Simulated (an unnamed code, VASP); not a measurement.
One calculation of EuO, two programs

INCAR

```
PREC = Accurate
ENCUT = 520
EDIFF = 1E-7
ISMEAR = -1
SIGMA = 0.05
LREAL = F
LASPH = T
NELM = 100
ALGO = Normal
ISIF = 2
LWAVE = F
LCHARG = F
ISPIN = 2
MAGMOM = 7 0
LORBIT = 11
LMAXMIX = 6
GGA = PE
NBANDS = 22
```

Contents of KPOINTS:

```
Automatic mesh
0
Gamma
  9 9 9
```

The input POSCAR:

```
EuO
1.0
    0.0000000000      2.5546880705      2.5546880705
    2.5546880705      0.0000000000      2.5546880705
    2.5546880705      2.5546880705      0.0000000000
Eu O
1 1
Direct
    0.0000000000      0.0000000000      0.0000000000
    0.5000000000      0.5000000000      0.5000000000
```

input.yaml

```yaml
crystal:
  lattice:
    - [0.0, 2.5546880705, 2.5546880705]
    - [2.5546880705, 0.0, 2.5546880705]
    - [2.5546880705, 2.5546880705, 0.0]
  atoms:
    - { symbol: Eu, position: [0.0, 0.0, 0.0], spin: 7.0 }
    - { symbol: O, position: [0.5, 0.5, 0.5] }
hamiltonian:
  xc: pbe
  pseudopotentials: { kind: paw }
magnetization:
  spin_polarized: true
kpoints:
  mp_grid: { grid: [9, 9, 9] }
scf:
  occupations: { method: fermi_dirac, width: 0.05 }
output:
  forces: true
  stress: true
  eigenvalues: true
```

Change from the starting cell: volume scaled by 0.98.

Alike in both runs: task single point; functional PBE; k mesh 9 × 9 × 9; occupations fermi-dirac, width 0.05 eV; collinear spin, ferromagnetic start.

```csv
,VASP,unnamed code
version,VASP 6.6.1,unnamed code
potentials or method,"VASP PAW PBE potentials, release 64 (Eu, O)",unnamed-code PAW
plane-wave cutoff (eV),520,420
valence electrons in the cell,23,23
```

The unnamed code gave:

- gap on the k mesh at the Fermi level (eV): none
- pressure (GPa): -2.5
- net moment per atom (μB): 3.49
- size of the moment on the site where the two differ most (μB): 6.60

**Question.** Estimate VASP's values.

**Answer.** gap on the k mesh at the Fermi level (eV): none; pressure (GPa): -2.8; net moment per atom (μB): 3.48; size of the moment on the site where the two differ most (μB): 6.58.

Site moments also hang on the region over which each program counts them. A gap of «none» marks a metal or a gap that the smearing closes.

Caveats: spin-orbit coupling is left out, which moves the levels of the heavy elements; a cell with one magnetic atom can't hold antiferromagnetic order, which such compounds often take; without U or exact exchange the f levels are misplaced, which can close gaps and shift moments and volumes; the pressure holds a Pulay correction of +0.4 GPa for the finite cutoff (unnamed code). The state reached can hang on the start; a lower one may exist.

Run times:

- unnamed code: 4.1 s of wall time on 1 thread of an Intel Xeon at 2.3 GHz, started by `dft run input.yaml --threads 1 --pin off --max-ram 3584MiB --backend cpu --events-out ev --progress --plain --runs-dir out`.

Each time is that of a single run on a shared host, so it is rough. A run may also have computed things that aren't shown. The unnamed code was a development build. These times show the scale of the cost.
